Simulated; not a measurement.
Write an ASE script for the program that does the following.

```
Task                : electrostatic potential
Functional          : r2SCAN
Dispersion          : rVV10
Potentials or basis : PseudoDojo standard
Cutoff              : 1116 eV
Density cutoff      : 4463 eV
k mesh              : 10 × 10 × 10
Occupations         : methfessel-paxton, width 0.1 eV
Spin                : no spin polarisation
Driver              : chain
```

The structure of NbC (Niobocarbide) lies in POSCAR:

```
NbC
1.0
    0.0000000000      2.0743724656      2.0743724656
    2.0743724656      0.0000000000      2.0743724656
    2.0743724656      2.0743724656      0.0000000000
Nb C
1 1
Direct
    0.0000000000      0.0000000000      0.0000000000
    0.5000000000      0.5000000000      0.5000000000
```

The cell isn't the ideal one: volume scaled by 0.8.

These files were run (other wordings do the same):

run.py

```python
import json

import ase.io
import numpy as np

import dft as az

atoms = ase.io.read("POSCAR", format="vasp")

calculation = (
    az.Crystal.from_ase(atoms)
    .calculation()
    .basis(xc_grid=2)
    .kpoints(10, 10, 10)
    .functional("r2scan", dispersion="rvv10")
    .pseudopotentials(kind="nc", accuracy="standard")
    .mixing(preconditioner="kerker_dos")
    .occupations(method="methfessel_paxton", width=0.1)
    .density()
    .potential()
    .output_files(volumetric_format="npy")
    .electron_localization_function()
    .forces()
    .stress()
    .band_table(publish=True)
)
outcome = calculation.run(threads=2, events_out="events.jsonl")

report = outcome.report
for line in open("events.jsonl"):
    event = json.loads(line)
    if event["event"] == "scf_iter":
        d = event["data"]
        print(f"SCF {d['iter']:3d}  HF = {d['harris_foulkes_ev']:.6f} eV  dr2 = {d['dr2_ev']:.2e} eV")
    elif event["event"] in ("relax_step", "md_step"):
        d = event["data"]
        print(f"{event['event']} {d['step']:3d}  E = {d['lagrangian_ev']:.6f} eV")
np.set_printoptions(precision=5, suppress=True, linewidth=110)
print("converged:", report["converged"], "after", report["n_iterations"], "iterations")
print(f"free energy {report['free_energy_ev']:.6f} eV, Fermi level {report['fermi_energy_ev']:.4f} eV")
for key in ("band_edges_ev", "magnetization_mub", "site_moments_mub", "site_moments_nc_mub", "forces_ev_ang",
                "stress_gpa"):
    if report.get(key) is not None:
        print(key, np.array(report[key]), sep="\n")
```

Potentials or basis: PseudoDojo standard.

The run is started by

```console
$ python run.py
```

It gave:

The band gap on the k mesh is none (metal or under the smearing width).

Caveat: the meta-GGA runs on potentials made for a GGA.

Run time: 4 s on 2 threads of Arm Neoverse V2, with other jobs on the host, peak memory 0.46 GiB.
